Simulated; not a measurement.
# ZrSiRu (database structure): how the settings move a single-point run

How sensitive is a single-point run of ZrSiRu (database structure) to its settings? A reference run comes first, then four runs with altered input.

Program: an electronic-structure code. Level of theory: reference: DFT PBE, plane waves, PAW, scalar-relativistic, no spin polarisation. These are calculated values, not measurements.

### 1 Starting point

The structure is hexagonal, space group P-62m (No. 189). Conventional cell: a = 6.734 Å, b = 6.734 Å, c = 3.699 Å, α = 90.00°, β = 90.00°, γ = 120.00°. Ru (site symmetry m2m) is surrounded by 4 Si at 2.49 to 2.58 Å. Zr (site symmetry m2m) has 5 Si at 2.74 to 2.83 Å and 6 Ru at 2.90 to 3.08 Å as nearest neighbours. Si (site symmetry -62m) has 6 Ru at 2.49 Å and 3 Zr at 2.83 Å as nearest neighbours. Si (site symmetry -6) has 3 Ru at 2.58 Å and 6 Zr at 2.74 Å as nearest neighbours.

Coordinates:

```cif
data_structure
_symmetry_space_group_name_H-M 'P-62m'
_symmetry_Int_Tables_number 189
_cell_length_a 6.7340
_cell_length_b 6.7340
_cell_length_c 3.6993
_cell_angle_alpha 90.000
_cell_angle_beta 90.000
_cell_angle_gamma 120.000
_cell_volume 145.28
loop_
_atom_site_label
_atom_site_type_symbol
_atom_site_symmetry_multiplicity
_atom_site_Wyckoff_symbol
_atom_site_fract_x
_atom_site_fract_y
_atom_site_fract_z
_atom_site_occupancy
Ru1 Ru 3 f 0.00000 0.75200 0.00000 1
Zr1 Zr 3 g 0.00000 0.42000 0.50000 1
Si1 Si 1 b 0.00000 0.00000 0.50000 1
Si2 Si 2 c 0.66667 0.33333 0.00000 1
```

### 2 Reference

Contents of input.yaml:

```yaml
crystal:
  lattice:
    - [3.367007, 5.831827, 0.0]
    - [-3.367007, 5.831827, 0.0]
    - [0.0, 0.0, 3.699285]
  atoms:
    - { symbol: Ru, position: [0.248, 0.752, 0.0] }
    - { symbol: Ru, position: [0.752, 0.0, 0.0] }
    - { symbol: Ru, position: [0.0, 0.248, 0.0] }
    - { symbol: Zr, position: [0.58, 0.42, 0.5] }
    - { symbol: Zr, position: [0.42, 0.0, 0.5] }
    - { symbol: Zr, position: [0.0, 0.58, 0.5] }
    - { symbol: Si, position: [0.0, 0.0, 0.5] }
    - { symbol: Si, position: [0.3333, 0.3334, 0.0] }
    - { symbol: Si, position: [0.6667, 0.6666, 0.0] }
  symmetry: { tolerance: 0.0003 }
kpoints:
  mp_grid: { grid: [3, 3, 5], shift: [0, 0, 0] }
magnetization:
  spin_polarized: false
scf:
  occupations: { method: fermi_dirac }
hamiltonian:
  pseudopotentials: { kind: paw }
  xc: pbe
basis:
  ecutwfc: 420
output:
  forces: true
  stress: true
  eigenvalues: true
```

The run is started by

```
$ dft run input.yaml --threads 1 --pin off --max-ram 2560MiB --backend cpu --events-out ev --progress --plain --runs-dir out
```

The log of the run, cut to the lines that bear on the results:

```text
Warning: the atoms were moved onto the symmetric positions of the space group found under crystal.symmetry.tolerance 3.0e-4 (fractional; no operation is sought that the atoms, as they stand in a round, miss by more than twice it, and no atom is moved by as much as it), and the run uses [...]
Warning: RAYON_NUM_THREADS=1 ignored (pool sized by the plan → 1); use --threads N
[...]
Pseudopotentials: kind: paw
Pseudopotential: Ru, paw, valence charge 16, recommended cutoff 420 eV (normal), Ru.paw
Pseudopotential: Zr, paw, valence charge 12, recommended cutoff 420 eV (normal), Zr.paw
Pseudopotential: Si, paw, valence charge 4, recommended cutoff 420 eV (normal), Si.paw
Functional definition: PBE
[...]
Crystal: 9 atoms, lattice volume = 145.277 Å³
Basis set: ecut = 420 eV, 2833 PW (Γ), exchange–correlation on 96×96×50 points (8 copies of the dense FFT grid, shifted against one another)
Bands: 58, of which v1, the nominal top of the filled ones, is band 48 counted from 1 (47 counted from 0)
Symmetry: 12 space group operations
Space group: P-62m (ITA 189), of the structure as read, at distance tolerance 1.6e-3 Å
k-points: 9 of 45 (time reversal used)
[...]
SCF iter   1: F=—  HF=-32103.446923 eV  |F-HF|=—  |Δ(HF+E_count)|=         —  Δρ=5.66e-3  dr2=5.01e-2  ethr=1.77e-3  ⟨swp⟩=6.1  Hψ=1791  notcnv=0
[...]
SCF iter   6: F=-32103.441655 eV  HF=-32103.441655 eV  |F-HF|=1.78e-8  |Δ(HF+E_count)|=   1.35e-7  Δρ=6.54e-6  dr2=4.98e-8  ethr=1.04e-10  ⟨swp⟩=3.8  Hψ=2306  notcnv=0
[...]
SCF converged after 6 iterations
Free energy (F): -32103.441655 eV
[...]
E sigma→0 (E₀):  -32103.357452 eV
Entropy (-TS):   -0.168406 eV (-18.712 meV/atom)
Fermi energy:    16.348402 eV
[...]
--- Forces (eV/Å), atoms counted from 1 ---
  atom   1  Ru    -0.47200839     0.00000000     0.00000000
  atom   2  Ru     0.23600420     0.40877126     0.00000000
  atom   3  Ru     0.23600420    -0.40877126     0.00000000
  atom   4  Zr     0.34447167    -0.00000000     0.00000000
  atom   5  Zr    -0.17223584    -0.29832122     0.00000000
  atom   6  Zr    -0.17223584     0.29832122     0.00000000
  atom   7  Si     0.00000000     0.00000000     0.00000000
  atom   8  Si     0.00000000     0.00000000     0.00000000
[...]
--- Stress (GPa, compression-positive) ---
       -2.001786       0.000000       0.000000
        0.000000      -2.001786       0.000000
        0.000000       0.000000       0.223756
  P = ⅓ Tr σ = -1.2599 GPa (-12.599 kbar)
--- Band table (eV; the first three rows and the last of 9) ---
[...]
```

Run time: 7.5 s. Hardware: 1 thread of Arm Neoverse V1, shared host; peak memory 0.38 GiB.

### 3 Changed: hubbard.sites [{species: Ru, l: d, u_eff: 3.0}], hubbard.double_counting fll

Changes to input.yaml since step 2:

```diff
@@ -25,2 +25,3 @@
   xc: pbe
+  hubbard: { sites: [{ species: Ru, l: d, u_eff: 3.0 }], double_counting: fll }
 basis:
```

The run is started by

```
$ dft run input.yaml --threads 1 --pin off --max-ram 2560MiB --backend cpu --events-out ev --progress --plain --runs-dir out
```

The log of the run, cut to the lines that bear on the results:

```text
Warning: the atoms were moved onto the symmetric positions of the space group found under crystal.symmetry.tolerance 3.0e-4 (fractional; no operation is sought that the atoms, as they stand in a round, miss by more than twice it, and no atom is moved by as much as it), and the run uses [...]
Warning: RAYON_NUM_THREADS=1 ignored (pool sized by the plan → 1); use --threads N
Ru: projections on atomic orbitals take those of the free atom [Ar 3d10] 4s2 4p6 4d7 5s1, of charge +0.00 (hamiltonian.pseudopotentials.projection_atoms); the dataset's partial waves leave at most 8.1e-6 of an orbital's norm unspanned inside its sphere
Zr: projections on atomic orbitals take those of the free atom [Ar 3d10] 4s2 4p6 4d2 5s2, of charge +0.00 (hamiltonian.pseudopotentials.projection_atoms); the dataset's partial waves leave at most 4.4e-6 of an orbital's norm unspanned inside its sphere
[...]
SCF iter  10: F=-32095.102997 eV  HF=-32095.102997 eV  |F-HF|=1.55e-8  |Δ(HF+E_count)|=   3.43e-8  Δρ=2.58e-6  dr2=1.95e-8  ethr=1.04e-10  ⟨swp⟩=6.3  Hψ=2019  notcnv=0
[...]
SCF converged after 10 iterations
Free energy (F): -32095.102997 eV
[...]
E sigma→0 (E₀):  -32095.023745 eV
Entropy (-TS):   -0.158505 eV (-17.612 meV/atom)
Fermi energy:    16.184723 eV
[...]
--- Forces (eV/Å), atoms counted from 1 ---
  atom   1  Ru    -0.44475778     0.00000000     0.00000000
  atom   2  Ru     0.22237889     0.38517153     0.00000000
  atom   3  Ru     0.22237889    -0.38517153     0.00000000
  atom   4  Zr     0.31718922    -0.00000000     0.00000000
  atom   5  Zr    -0.15859461    -0.27469392     0.00000000
  atom   6  Zr    -0.15859461     0.27469392     0.00000000
  atom   7  Si     0.00000000    -0.00000000     0.00000000
  atom   8  Si     0.00000000     0.00000000     0.00000000
[...]
--- Stress (GPa, compression-positive) ---
       -1.803188      -0.000000       0.000000
       -0.000000      -1.803188       0.000000
        0.000000       0.000000      -0.687173
  P = ⅓ Tr σ = -1.4312 GPa (-14.312 kbar)
--- Band table (eV; the first three rows and the last of 9) ---
[...]
Occupation matrices written to <dir>
```

It took 14 s on 1 thread of Arm Neoverse V1, shared host; peak memory 0.44 GiB.

Changing the Hubbard U moves the energy by +926.5 meV/atom, and the largest force goes from 0.47 to 0.44 eV/Å. The U term adds an energy of its own, so the shift says nothing about which run is better. Cost: 10 SCF cycles against 6, 14 s against 7.5 s.

### 4 Changing settings: xc lda, hubbard.sites [{species: Zr, l: d, u_eff: 2.0}], hubbard.double_counting fll

Changes to input.yaml since step 2:

```diff
@@ -24,3 +24,4 @@
   pseudopotentials: { kind: paw }
-  xc: pbe
+  xc: lda
+  hubbard: { sites: [{ species: Zr, l: d, u_eff: 2.0 }], double_counting: fll }
 basis:
@@ -31 +32,5 @@
   eigenvalues: true
+  write_density: true
+  write_potential: true
+  elf: true
+  volumetric_format: npy
```

The run is started by

```
$ dft run input.yaml --threads 1 --pin off --max-ram 2560MiB --backend cpu --events-out ev --progress --plain --runs-dir out
```

The log of the run, cut to the lines that bear on the results:

```text
Warning: the atoms were moved onto the symmetric positions of the space group found under crystal.symmetry.tolerance 3.0e-4 (fractional; no operation is sought that the atoms, as they stand in a round, miss by more than twice it, and no atom is moved by as much as it), and the run uses [...]
Warning: RAYON_NUM_THREADS=1 ignored (pool sized by the plan → 1); use --threads N
Ru: projections on atomic orbitals take those of the free atom [Ar 3d10] 4s2 4p6 4d7 5s1, of charge +0.00 (hamiltonian.pseudopotentials.projection_atoms); the dataset's partial waves leave at most 8.1e-6 of an orbital's norm unspanned inside its sphere
Zr: projections on atomic orbitals take those of the free atom [Ar 3d10] 4s2 4p6 4d2 5s2, of charge +0.00 (hamiltonian.pseudopotentials.projection_atoms); the dataset's partial waves leave at most 4.4e-6 of an orbital's norm unspanned inside its sphere
[...]
SCF iter  10: F=-31335.450557 eV  HF=-31335.450557 eV  |F-HF|=6.22e-8  |Δ(HF+E_count)|=   1.62e-7  Δρ=5.07e-6  dr2=6.96e-8  ethr=1.04e-10  ⟨swp⟩=8.9  Hψ=3840  notcnv=0
[...]
SCF converged after 10 iterations
Free energy (F): -31335.450557 eV
[...]
E sigma→0 (E₀):  -31335.368306 eV
Entropy (-TS):   -0.164502 eV (-18.278 meV/atom)
Fermi energy:    16.223987 eV
[...]
--- Forces (eV/Å), atoms counted from 1 ---
  atom   1  Ru    -0.51168409     0.00000000     0.00000000
  atom   2  Ru     0.25584204     0.44313142     0.00000000
  atom   3  Ru     0.25584204    -0.44313142     0.00000000
  atom   4  Zr     0.30704635     0.00000000     0.00000000
  atom   5  Zr    -0.15352317    -0.26590994     0.00000000
  atom   6  Zr    -0.15352317     0.26590994     0.00000000
  atom   7  Si    -0.00000000     0.00000000     0.00000000
  atom   8  Si     0.00000000     0.00000000     0.00000000
[...]
--- Stress (GPa, compression-positive) ---
      -10.237395      -0.000000       0.000000
        0.000000     -10.237395       0.000000
        0.000000       0.000000      -6.587909
  P = ⅓ Tr σ = -9.0209 GPa (-90.209 kbar)
--- Band table (eV; the first three rows and the last of 9) ---
[...]
Occupation matrices written to <dir>
```

Run time: 17 s. Hardware: 1 thread of Arm Neoverse V1, shared host; peak memory 0.42 GiB.

After a change of functional the difference of the totals has no physical meaning; the pressure goes from -1.3 to -9.0 GPa and the largest force goes from 0.47 to 0.51 eV/Å. The Hubbard U changed too.

### 5 Changed: n_extra_bands 32, xc r2scan, accuracy low

Changes to input.yaml since step 2:

```diff
@@ -22,5 +22,6 @@
   occupations: { method: fermi_dirac }
+  n_extra_bands: 32
 hamiltonian:
   pseudopotentials: { kind: paw }
-  xc: pbe
+  xc: r2scan
 basis:
@@ -31 +32,6 @@
   eigenvalues: true
+  write_density: true
+  write_potential: true
+  elf: true
+  volumetric_format: npy
+accuracy: low
```

The run is started by

```
$ dft run input.yaml --threads 1 --pin off --max-ram 2560MiB --backend cpu --events-out ev --progress --plain --runs-dir out
```

The log of the run, cut to the lines that bear on the results:

```text
Warning: the atoms were moved onto the symmetric positions of the space group found under crystal.symmetry.tolerance 3.0e-4 (fractional; no operation is sought that the atoms, as they stand in a round, miss by more than twice it, and no atom is moved by as much as it), and the run uses [...]
Warning: basis.ecutwfc = 420 eV is below the records' recommended 500 eV, and the density's cutoff is lower with it unless basis.ecutrho_ratio is high enough to keep the records' density cutoff: compare with a run at a higher cutoff
settings of this run that can trade accuracy for cost: accuracy: low. Do not mix this run's numbers with those of runs without the same settings; the input reference describes each key
Warning: RAYON_NUM_THREADS=1 ignored (pool sized by the plan → 1); use --threads N
scf.n_extra_bands = 32 over 48 filled bands (N_el = 96.0): the run solves 80 bands
[...]
[... 1 set-up line as earlier in the session ...]
Pseudopotential: Ru, paw, valence charge 16, recommended cutoff 500 eV (meta_gga), Ru.paw
Pseudopotential: Zr, paw, valence charge 12, recommended cutoff 500 eV (meta_gga), Zr.paw
[...]
SCF iter   8: F=-32183.252300 eV  HF=-32183.252300 eV  |F-HF|=1.33e-9  |Δ(HF+E_count)|=   1.29e-7  Δρ=2.73e-6  dr2=1.40e-8  dr2_τ=5.66e-10  ethr=1.04e-10  ⟨swp⟩=14.8  Hψ=5109  notcnv=0
[...]
SCF converged after 8 iterations
Free energy (F): -32183.252300 eV
[...]
E sigma→0 (E₀):  -32183.173048 eV
Entropy (-TS):   -0.158504 eV (-17.612 meV/atom)
Fermi energy:    16.350617 eV
[...]
--- Forces (eV/Å), atoms counted from 1 ---
  atom   1  Ru    -0.53428696     0.00000000     0.00000000
  atom   2  Ru     0.26714348     0.46270608     0.00000000
  atom   3  Ru     0.26714348    -0.46270608     0.00000000
  atom   4  Zr     0.35225513    -0.00000000     0.00000000
  atom   5  Zr    -0.17612756    -0.30506189     0.00000000
  atom   6  Zr    -0.17612756     0.30506189     0.00000000
  atom   7  Si     0.00000000     0.00000000     0.00000000
  atom   8  Si     0.00000000    -0.00000000     0.00000000
[...]
--- Stress (GPa, compression-positive) ---
       -4.237140      -0.000000       0.000000
        0.000000      -4.237140       0.000000
        0.000000       0.000000      -1.751264
  P = ⅓ Tr σ = -3.4085 GPa (-34.085 kbar)
--- Band table (eV; the first three rows and the last of 9) ---
[...]
settings of this run that can trade accuracy for cost: accuracy: low. Do not mix this run's numbers with those of runs without the same settings; the input reference describes each key
```

It took 24 s on 1 thread of Arm Neoverse V1, shared host; peak memory 0.48 GiB.

Total energies don't compare across a change of functional; the pressure goes from -1.3 to -3.4 GPa and the largest force goes from 0.47 to 0.53 eV/Å. The accuracy level changed too. The cutoff is under what these potentials recommend, as the log warns, so basis error is mixed in.

### 6 Changing settings: mp_grid.shift [0.5, 0.5, 0.5], chi_scale 0.0

Changes to input.yaml since step 2:

```diff
@@ -17,3 +17,3 @@
 kpoints:
-  mp_grid: { grid: [3, 3, 5], shift: [0, 0, 0] }
+  mp_grid: { grid: [3, 3, 5], shift: [0.5, 0.5, 0.5] }
 magnetization:
@@ -22,2 +22,3 @@
   occupations: { method: fermi_dirac }
+  initial_density: { chi_scale: 0.0 }
 hamiltonian:
```

The run is started by

```
$ dft run input.yaml --threads 1 --pin off --max-ram 2560MiB --backend cpu --events-out ev --progress --plain --runs-dir out
```

The log of the run, cut to the lines that bear on the results:

```text
Warning: the atoms were moved onto the symmetric positions of the space group found under crystal.symmetry.tolerance 3.0e-4 (fractional; no operation is sought that the atoms, as they stand in a round, miss by more than twice it, and no atom is moved by as much as it), and the run uses [...]
Warning: crystal.symmetry: narrowed to the stabiliser of the k-point mesh — unitary ops 12 → 4; excluded 8 operations that carry a point of the 3×3×5 mesh (shift [0.5, 0.5, 0.5]) off the mesh (the run samples exactly the mesh kpoints.mp_grid names, as under crystal.symmetry.detect: false, [...]
Warning: RAYON_NUM_THREADS=1 ignored (pool sized by the plan → 1); use --threads N
[...]
[... 5 set-up lines as earlier in the session ...]
[...]
Crystal: 9 atoms, lattice volume = 145.277 Å³
[...]
Symmetry: 4 space group operations
k-points: 12 of 45 (time reversal used)
[...]
SCF iter   1: F=—  HF=-32107.524453 eV  |F-HF|=—  |Δ(HF+E_count)|=         —  Δρ=1.05e-1  dr2=2.52e1  ethr=3.10e-3  ⟨swp⟩=5.7  Hψ=2362  notcnv=0
[...]
SCF iter   8: F=-32103.518461 eV  HF=-32103.518461 eV  |F-HF|=5.99e-8  |Δ(HF+E_count)|=   8.64e-8  Δρ=5.23e-6  dr2=7.13e-8  ethr=1.04e-10  ⟨swp⟩=6.3  Hψ=2652  notcnv=0
[...]
SCF converged after 8 iterations
Free energy (F): -32103.518461 eV
[...]
E sigma→0 (E₀):  -32103.449436 eV
Entropy (-TS):   -0.138051 eV (-15.339 meV/atom)
Fermi energy:    16.377710 eV
[...]
--- Forces (eV/Å), atoms counted from 1 ---
  atom   1  Ru    -0.45643521     0.00000000     0.00000000
  atom   2  Ru     0.25121499     0.42429094     0.00000000
  atom   3  Ru     0.25121499    -0.42429094     0.00000000
  atom   4  Zr     0.30470843     0.00000000     0.00000000
  atom   5  Zr    -0.15015606    -0.26392430     0.00000000
  atom   6  Zr    -0.15015606     0.26392430     0.00000000
  atom   7  Si    -0.01852201     0.00000000     0.00000000
  atom   8  Si    -0.01593413    -0.00455155     0.00000000
[...]
--- Stress (GPa, compression-positive) ---
       -2.306258       0.000000       0.000000
        0.000000      -1.923317       0.000000
        0.000000       0.000000       0.000850
  P = ⅓ Tr σ = -1.4096 GPa (-14.096 kbar)
--- Band table (eV; the first three rows and the last of 12) ---
[...]
```

Run time: 12 s. Hardware: 1 thread of Arm Neoverse V1, shared host; peak memory 0.38 GiB.

Changing the k-point mesh and start moves the energy by -8.5 meV/atom, and the largest force goes from 0.47 to 0.49 eV/Å. Sampling errors of the energy have no fixed sign. Of the settings changed, the mesh is the one that moves energies this far. Cost: 8 SCF cycles against 6, 12 s against 7.5 s.

### 7 All runs together

```
                                                                                    run     ending                                          energy change  pressure (GPa)  gap (eV)  force (eV/Å)  cycles   time
                                                                              reference  converged                                                      0            -1.3      0.00          0.47       6  7.5 s
        1: hubbard.sites [{species: Ru, l: d, u_eff: 3.0}], hubbard.double_counting fll  converged  +926.5 meV/atom (U changed: no physical gain or loss)            -1.4      0.00          0.44      10   14 s
2: xc lda, hubbard.sites [{species: Zr, l: d, u_eff: 2.0}], hubbard.double_counting fll  converged                                         not comparable            -9.0      0.00          0.51      10   17 s
                                           3: n_extra_bands 32, xc r2scan, accuracy low  converged                                         not comparable            -3.4      0.00          0.53       8   24 s
                                        4: mp_grid.shift [0.5, 0.5, 0.5], chi_scale 0.0  converged                                          -8.5 meV/atom            -1.4      0.00          0.49       8   12 s
```

Times don't compare one to one where runs were asked for different outputs or read a saved state (see the inputs); cycles may leave out searches for a lower state.

Residual by cycle in the longest SCF loop of each run; runs are numbered as in the table. The quantity is the density residual dr2, in eV.

```
cycle  reference    run 1    run 2   run 3    run 4
    1     0.0501      168      180   0.476     25.2
    2     0.0118     19.8     22.9   0.047      4.2
    3     8.1e-4      1.7     1.43  0.0228   0.0685
    4     4.0e-5    0.201    0.241  7.4e-4  0.00657
    5     2.0e-6   0.0725    0.105  3.5e-4   1.8e-4
    6     5.0e-8  0.00227  0.00311  9.6e-6   7.5e-6
    7          -   4.9e-5   2.5e-4  3.5e-7   5.2e-7
    8          -   5.2e-6   7.6e-6  1.4e-8   7.1e-8
    9          -   2.0e-7   9.2e-7       -        -
   10          -   1.9e-8   7.0e-8       -        -
```

**Reading.** «mp_grid.shift [0.5, 0.5, 0.5], chi_scale 0.0» moves the energy by -8.5 meV/atom. Run 3 ran under the cutoff that the potentials recommend, as the log warns, so basis error is mixed into its values. A changed U is a change of model: its shifts are not errors of convergence. The reference has no spin polarisation; with Ru present, a magnetic state may lie lower.

Caveats on the reference run: its mesh is coarse for a cell with so small a gap or none.
